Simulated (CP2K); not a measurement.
Here is a CP2K 2026.2 calculation.

The input site2_scf.inp:

```
&GLOBAL
  PROJECT site2_scf
  RUN_TYPE ENERGY_FORCE
  PRINT_LEVEL LOW
&END GLOBAL
&FORCE_EVAL
  METHOD QS
  STRESS_TENSOR ANALYTICAL
  &DFT
    BASIS_SET_FILE_NAME BASIS_MOLOPT_UZH
    POTENTIAL_FILE_NAME POTENTIAL_UZH
    &MGRID
      CUTOFF 450
      REL_CUTOFF 60
      NGRIDS 4
    &END MGRID
    &QS
      METHOD GPW
      EPS_DEFAULT 1.0E-10
    &END QS
    &KPOINTS
      SCHEME MONKHORST-PACK 8 8 4
      GAMMA_CENTERED T
      SYMMETRY T
      SYMMETRY_BACKEND SPGLIB
    &END KPOINTS
    &SCF
      SCF_GUESS ATOMIC
      EPS_SCF 1.0E-6
      MAX_SCF 100
      ADDED_MOS 12
      CHOLESKY OFF
      EPS_EIGVAL 1.0E-7
      &DIAGONALIZATION ON
        ALGORITHM STANDARD
      &END DIAGONALIZATION
      &MIXING ON
        METHOD BROYDEN_MIXING
        ALPHA 0.4
        BETA 1.5
        NBUFFER 8
      &END MIXING
      &SMEAR ON
        METHOD FERMI_DIRAC
        ELECTRONIC_TEMPERATURE [K] 580.226
      &END SMEAR
    &END SCF
    &XC
      &XC_FUNCTIONAL
        &GGA_X_PBE_SOL
        &END GGA_X_PBE_SOL
        &GGA_C_PBE_SOL
        &END GGA_C_PBE_SOL
      &END XC_FUNCTIONAL
    &END XC
    &PRINT
      &KPOINTS ON
      &END KPOINTS
      &MULLIKEN ON
      &END MULLIKEN
      &MO ON
        ENERGIES T
        OCCUPATION_NUMBERS T
        &EACH
          QS_SCF 0
        &END EACH
        ADD_LAST NUMERIC
      &END MO
      &LOWDIN ON
      &END LOWDIN
      &HIRSHFELD ON
        SHAPE_FUNCTION DENSITY
      &END HIRSHFELD
    &END PRINT
  &END DFT
  &SUBSYS
    &CELL
      A 3.8004703723 0.0000000000 0.0000000000
      B -1.9002351861 3.2913038887 0.0000000000
      C 0.0000000000 0.0000000000 7.0790864000
      PERIODIC XYZ
    &END CELL
    &COORD
      Te  1.9002351864 1.0971012961 1.6040615139
      Te  -0.0000000002 2.1942025926 5.4750248861
      Si  0.0000000000 0.0000000000 0.0000000000
    &END COORD
    &KIND Te
      BASIS_SET TZVP-MOLOPT-PBE-GTH-q6
      POTENTIAL GTH-PBE-q6
    &END KIND
    &KIND Si
      BASIS_SET TZVP-MOLOPT-PBE-GTH-q4
      POTENTIAL GTH-PBE-q4
    &END KIND
    &PRINT
      &ATOMIC_COORDINATES ON
      &END ATOMIC_COORDINATES
      &CELL ON
      &END CELL
      &SYMMETRY ON
      &END SYMMETRY
    &END PRINT
  &END SUBSYS
  &PRINT
    &FORCES ON
    &END FORCES
    &STRESS_TENSOR ON
    &END STRESS_TENSOR
  &END PRINT
&END FORCE_EVAL
```

Potentials or basis: POTENTIAL_UZH Te GTH-PBE-q6, Si GTH-PBE-q4; TZVP-MOLOPT-PBE-GTH basis.

The run is started by

```console
$ OMP_NUM_THREADS=1 cp2k.psmp -i site2_scf.inp -o site2_scf.out
```

Q: Estimate the Mulliken charges.

A: Te +0.10; Si -0.20 e.

Q: Estimate the pressure.

A: 0.2 GPa.

Q: Estimate the largest force.

A: 0.434 eV/Å.

Q: Estimate the band gap on the k mesh.

A: None (metal or under the smearing width).

Stress tensor (GPa, compression positive):
```
-0.42  0.00  0.00
 0.00 -0.42  0.00
 0.00  0.00  1.53
```

Caveat: the potentials were made for another functional, which shifts forces and pressure; this functional lacks dispersion, which binds the layers, so the pressure and a relaxed spacing across them are unreliable; the basis of atomic orbitals isn't converged, which shifts pressures, moduli and gaps. The run has no spin-orbit coupling, so splittings on Te are missing.

Cost: the PBEsol single point behind this (3 atoms in its input) took 13 s of wall time on one thread of Arm Neoverse V2. The host was shared with other jobs.
